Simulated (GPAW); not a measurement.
Crystal: Te2Mo.

```
CELL_PARAMETERS angstrom
3.51820 0.00000 0.00000
-1.75910 3.04685 0.00000
0.00000 0.00000 13.97360
ATOMIC_POSITIONS crystal
Te 0.66667 0.33333 0.37900
Te 0.33333 0.66667 0.87900
Te 0.66667 0.33333 0.12100
Te 0.33333 0.66667 0.62100
Mo 0.66667 0.33333 0.75000
Mo 0.33333 0.66667 0.25000
```

* Program: GPAW 26.7.0
* Task: relaxation of cell and atoms
* Functional: BP86
* Potentials or basis: PAW data sets generated in the run's folder for this functional
* Cutoff: 600 eV
* Basis: pw
* k mesh: 5 × 5 × 2
* Occupations: fermi-dirac, width 0.05 eV
* Spin: no spin polarisation

At the start: pressure 3.1 GPa; volume 24.96 Å³/atom.

Task: Where does the relaxation end?

Result: Over 14 steps the energy falls by 18.5 meV/atom and the volume is 27.92 Å³/atom (+11.9 %); space group P6_3/mmc (No. 194, to 0.05 Å).

Step by step:
| step | energy change (eV) | largest force (eV/Å) | pressure (GPa) | volume (Å³) |
| --- | --- | --- | --- | --- |
| 1 | 0.0000 | 0.0880 | 3.14 | 149.79 |
| 2 | -0.0101 | 0.0248 | 2.71 | 150.31 |
| 3 | -0.0416 | 0.2757 | 0.48 | 153.55 |
| 4 | -0.0479 | 0.2928 | 0.15 | 154.41 |
| 5 | -0.0681 | 0.2271 | -0.52 | 157.61 |
| 6 | -0.0747 | 0.1072 | -0.35 | 158.67 |
| 7 | -0.0766 | 0.0205 | -0.02 | 158.71 |
| 8 | -0.0776 | 0.0126 | 0.17 | 158.57 |
| 9 | -0.0798 | 0.0629 | 0.47 | 158.43 |
| 10 | -0.0843 | 0.1138 | 0.79 | 158.65 |
| 11 | -0.0924 | 0.1445 | 1.00 | 159.83 |
| 12 | -0.1023 | 0.1120 | 0.83 | 162.36 |
| 13 | -0.1091 | 0.0387 | 0.34 | 165.57 |
| 14 | -0.1107 | 0.0023 | 0.05 | 167.55 |

Final structure:
```cif
data_structure
_symmetry_space_group_name_H-M 'P 1'
_symmetry_Int_Tables_number 1
_cell_length_a 3.5730
_cell_length_b 3.5730
_cell_length_c 15.1542
_cell_angle_alpha 90.000
_cell_angle_beta 90.000
_cell_angle_gamma 120.000
_cell_volume 167.55
loop_
_atom_site_label
_atom_site_type_symbol
_atom_site_fract_x
_atom_site_fract_y
_atom_site_fract_z
_atom_site_occupancy
Te1 Te 0.66667 0.33333 0.36860 1
Te2 Te 0.33333 0.66667 0.86860 1
Te3 Te 0.66667 0.33333 0.13140 1
Te4 Te 0.33333 0.66667 0.63140 1
Mo1 Mo 0.66667 0.33333 0.75000 1
Mo2 Mo 0.33333 0.66667 0.25000 1
```

Caveat: the k mesh is coarse; the real-space grid changes only in steps as the cell moves; the volume moved by +12 % from the deposited cell, more than functionals usually miss.

Cost: the BP86 cell relaxation behind this (6 atoms in its input) needed 12 min on one thread of Arm Neoverse V2. The host was shared, so the time is rough.
